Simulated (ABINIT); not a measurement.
A calculation with ABINIT 10.8.3 (patched build) of YC2 (ASE script, structure from a P1 CIF):

Contents of run.py:

```python
import json, os
import numpy as np
from ase.units import GPa
from ase.calculators.abinit import Abinit, AbinitProfile
from ase.io import read

atoms = read('YC2.cif')

profile = AbinitProfile(command='abinit', pp_paths=[os.path.abspath('pseudos')])
params = dict(
    pps='pawxml', xc='PBE',
    ecut=517.0163,
    pawecutdg=1034.0327,
    pawovlp=30,
    kptopt=1,
    ngkpt=[10, 10, 10],
    nshiftk=1,
    shiftk=[0.0, 0.0, 0.0],
    ixc=11,
    nband=14,
    occopt=3,
    tsmear=0.05,
    nstep=100,
    tolvrs=1e-09,
    prtwf=0,
    prtden=0,
)

atoms.calc = Abinit(profile=profile, directory='run', **params)
energy = atoms.get_potential_energy()
forces = atoms.get_forces()
stress = atoms.get_stress()
print(f'energy {energy:.6f} eV')
print('forces (eV/A)')
print(np.round(forces, 5))
print('stress (GPa, Voigt, tension positive)', np.round(stress / GPa, 4))
json.dump(dict(energy=energy, forces=forces.tolist(), stress=stress.tolist(), cell=atoms.cell.tolist(), frac=atoms.get_scaled_positions(wrap=False).tolist()), open('results.json', 'w'))
```

YC2.cif

```cif
data_YC2
_cell_length_a 4.04153276
_cell_length_b 4.04153276
_cell_length_c 4.04153276
_cell_angle_alpha 125.88119270
_cell_angle_beta 125.88119270
_cell_angle_gamma 80.08349565
_space_group_name_H-M_alt 'P1'
_space_group_name_Hall 'P 1'
_space_group_IT_number 1
loop_
_space_group_symop_operation_xyz
'x,y,z'
loop_
_atom_site_label
_atom_site_type_symbol
_atom_site_symmetry_multiplicity
_atom_site_Wyckoff_symbol
_atom_site_fract_x
_atom_site_fract_y
_atom_site_fract_z
_atom_site_occupancy
Y1 Y 1 a 0.0000000000 0.0000000000 0.0000000000 1
C1 C 1 a 0.6049000000 0.6049000000 0.0000000000 1
C2 C 1 a 0.3951000000 0.3951000000 0.0000000000 1
```

Potentials or basis: JTH PAW PBE v2.0.

Command:

```sh
$ python run.py
```

Q: Write the same calculation in another form: native input, structure from a POSCAR.

A: As run:

The input run.abi:

```
pp_dirpath "./"
pseudos "Y.GGA_PBE-JTH.xml, C.GGA_PBE-JTH.xml"

structure "poscar:POSCAR"
natom 3

ecut 19.0
pawecutdg 38.0
pawovlp 30

kptopt 1
ngkpt 10 10 10
nshiftk 1
shiftk 0.0 0.0 0.0

ixc 11

nband 14
occopt 3
tsmear 0.05 eV

nstep 100
tolvrs 1.0e-9

iomode 3
prtwf 0
prtden 0
prteig 0
prtebands 0
enunit 2
```

File POSCAR:

```
YC2
1.0
   -1.8385500000      1.8385500000      3.0941000000
    1.8385500000     -1.8385500000      3.0941000000
    1.8385500000      1.8385500000     -3.0941000000
Y C
1 2
Direct
    0.0000000000      0.0000000000      0.0000000000  Y
    0.6049000000      0.6049000000      0.0000000000  C
    0.3951000000      0.3951000000      0.0000000000  C
```

Potentials or basis: JTH PAW PBE v2.0.

Command:

```console
$ abinit run.abi > log 2>&1
```

Both were run:

|  | ASE script, structure from a P1 CIF | native input, structure from a POSCAR |
| --- | --- | --- |
| Pressure | 0.2 GPa | 0.2 GPa |
| Largest force | 0.179 eV/Å | 0.179 eV/Å |
| Band gap on the k mesh | none (metal or under the smearing width) | none (metal or under the smearing width) |

Keys that steer only the numerical path or the files written may differ.

Caveat: the atomic spheres overlap.

Time and hardware: of two timed runs behind this (PBE single point; inputs of 3 atoms), the shorter took 51 s of wall time and the longer 53 s, on one thread of Arm Neoverse V1. The hosts were shared, so the times are rough.
